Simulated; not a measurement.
A plane-wave DFT run (scalar-relativistic PAW potentials unless the input names others): input and command.

```yaml
crystal:
  lattice:
    - [1.6933763457, 0.977671289, 2.11968622]
    - [-1.6933763457, 0.977671289, 2.11968622]
    - [0.0, -1.955342578, 2.11968622]
  atoms:
    - { symbol: Hg, position: [0.0, 0.0, 0.0] }
basis:
  ecutwfc: 500
kpoints:
  mp_grid: { grid: [15, 15, 15], kspacing: 0.3 }
hamiltonian:
  xc: r2scan
scf:
  occupations: { method: gaussian, width: 0.1 }
  max_iter: 50
output:
  forces: true
  eigenvalues: true
  stress: true
```

```bash
dft run input.yaml --threads 1 --pin off --max-ram 1331MiB --backend cpu --events-out ev --progress --plain --runs-dir out
```

Problem. Will this input run?

Solution. The program refuses it, because of a mesh typed together with a spacing (kpoints.mp_grid.kspacing: not typed → 0.3). Without that key it is accepted.

Abridged log:
```
Error: invalid value for `kpoints.mp_grid.kspacing`: mutually exclusive with `grid` — set one or the other
```